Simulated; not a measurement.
# Ni: the effect of fixed moment

Ni:

```xyz
2
Lattice="2.4480 0.0000 0.0000 -1.2240 2.1201 0.0000 0.0000 0.0000 4.0728" Properties=species:S:1:pos:R:3 pbc="T T T"
Ni    1.2240    0.7067    3.0546
Ni    0.0000    1.4134    1.0182
```

This isn't the form of Ni at room conditions, which is fcc.

Alike in all runs:

| Property | Result |
| --- | --- |
| Program | unnamed code |
| Task | single point |
| Functional | PBE |
| Potentials or basis | built-in PAW |
| Cutoff | 420 eV (not typed: the program's choice for these potentials) |
| k mesh | 10 × 10 × 6 |
| Occupations | fermi-dirac, width 0.05 eV |

**Question.** One run gave: energy over the lowest run 579.1 meV/atom; pressure 19.0 GPa. Which fixed moment did it use?
A. 4
B. 0
C. 3
D. 2.5
E. 1

**Answer.** C.

```tsv
fixed moment	spin	starting moments	energy over the lowest run (meV/atom)	pressure (GPa)
0	collinear spin, program default start	-	53.2	6.0
0.5	collinear spin, ferromagnetic start	[0.25, 0.25] μB	40.8	6.1
1	collinear spin, ferromagnetic start	[0.5, 0.5] μB	10.1	6.6
1.5	collinear spin, ferromagnetic start	[0.75, 0.75] μB	0.0	7.9
2	collinear spin, ferromagnetic start	[1.0, 1.0] μB	90.3	10.5
2.5	collinear spin, ferromagnetic start	[1.25, 1.25] μB	262.1	13.9
3	collinear spin, ferromagnetic start	[1.5, 1.5] μB	579.1	19.0
4	collinear spin, ferromagnetic start	[2.0, 2.0] μB	1687.0	35.4
```

Caveats: the total moment is fixed, so each spin has its own Fermi level; the thresholds are loose for stress; the pressure on the cell as given is tens of GPa (some runs).

Timing: 8 timed runs behind this (PBE single point; inputs of 2 atoms) took 1.2 to 3.9 s of wall time each (median 2.2 s), on 2 threads of Arm Neoverse V1. Launch command: `dft run input.yaml --threads 2 --pin off --max-ram 5632MiB --backend cpu --events-out ev --progress --plain --runs-dir out`. The hosts were shared with other jobs. The program was a development build.
